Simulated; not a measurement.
The system is NiPt.

```
Pt Ni
1.0
     2.70994    0.00000    0.00000
     0.00000    2.70994    0.00000
     0.00000    0.00000    3.57832
Pt Ni
1 1
Direct
  0.00000 0.00000 0.00000
  0.50000 0.50000 0.50000
```

The cell comes from a database or a generator and needn't be the stable form of this composition.

Base run:

```yaml
Program: an electronic-structure code
Functional: PBEsol
Potentials_or_basis: built-in PAW
Cutoff: "420 eV (not typed: the program's choice for these potentials)"
k_mesh: 8 × 8 × 6
Occupations: fermi-dirac, width 0.05 eV
Spin: collinear spin, ferromagnetic start
Starting_moments: "[0.0, 1.2] μB"
Fixed_moment: 1.2 μB
```

Its results: pressure -5.1 GPa; site moments Pt +0.39; Ni +0.84 μB.

Problem. After a change of settings the same cell gave: pressure -1.4 GPa; site moments Pt +0.69; Ni +1.25 μB. Which change was it?
A. fixed moment from 1.2 μB to 1 μB; moments at the start from [0.0, 1.2] to [0.0, 1.0]
B. fixed moment from 1.2 μB to 1.5 μB; moments at the start from [0.0, 1.2] to [0.0, 1.5]
C. fixed moment from 1.2 μB to 2 μB; moments at the start from [0.0, 1.2] to [0.0, 2.0]
D. fixed moment from 1.2 μB to 0.5 μB; moments at the start from [0.0, 1.2] to [0.0, 0.5]

Solution. C.

Caveats: the total moment is fixed, so each spin has its own Fermi level; the PAW data sets come from PBE, with cores solved anew for the run's functional, which leaves a small shift of forces and pressure; the thresholds are loose for stress.

Cost: 7 timed runs behind this (PBEsol single point; inputs of 2 atoms) needed 2.8 to 4 s of wall time each (median 3.5 s), on 2 threads of Arm Neoverse V1. Launch command: `dft run input.yaml --threads 2 --pin off --max-ram 5632MiB --backend cpu --events-out ev --progress --plain --runs-dir out`. The hosts were shared, and the program was a development build.
